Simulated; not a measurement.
MgCo3C under changes of volume

One of the cells (10.652 Å³/atom); the others are scaled copies at fixed shape and fractional positions:

```
Co Mg C
1.0
     3.76239    0.00000    0.00000
     0.00000    3.76239    0.00000
     0.00000    0.00000    3.76239
Co Mg C
3 1 1
Direct
  0.50000 0.50000 0.00000
  0.50000 0.00000 0.50000
  0.00000 0.50000 0.50000
  0.00000 0.00000 0.00000
  0.50000 0.50000 0.50000
```

The cell comes from a database or a generator and needn't be the stable form of this composition.

- Program: an electronic-structure code
- Functional: PBE
- Potentials or basis: built-in PAW
- Cutoff: 420 eV (not typed: the program's choice for these potentials)
- k mesh: 7 × 7 × 7
- Occupations: fermi-dirac, width 0.05 eV
- Spin: collinear spin, ferromagnetic start
- Starting moments: [2.0, 2.0, 2.0, 0.0, 0.0] μB

```tsv
volume (Å³/atom)	energy over the lowest point (meV/atom)	pressure (GPa)	moment (μB per cell)
10.013	32.94	15.9	1.03
10.226	?	?	?
10.439	4.66	5.8	1.06
10.652	0.00	1.4	1.07
10.865	0.76	-2.4	1.08
11.078	6.43	-5.9	1.09
11.291	16.50	-9.0	1.11
```

Question: What does the run at 10.226 Å³/atom give?

Answer: Energy over the lowest point 15.43 meV/atom; pressure 10.6 GPa; moment 1.05 μB per cell.

Worked out: A Birch-Murnaghan fit of order 3 (a polynomial in V^(-2/3)) to the other rows has its minimum at 10.73 Å³/atom with B0 = V·E''(V) = 199 GPa and B' = 4.4. It gives 15.42 meV/atom at 10.226 Å³/atom, against the run's 15.43, and -dE/dV = 10.5 GPa, against 10.6. A straight line through the other rows of the moment, of slope 0.059 μB per Å³/atom, gives 1.04 μB, against the run's 1.05.

Energies are extrapolated to zero smearing.

Run times: 7 timed runs behind this (PBE single point; inputs of 5 atoms) took 5.1 to 7.5 s of wall time each (median 6.9 s), on 2 threads of Arm Neoverse V2. Launch command: `dft run input.yaml --threads 2 --pin off --max-ram 5120MiB --backend cpu --events-out ev --progress --plain --runs-dir out`. The hosts were shared, and the program was a development build.
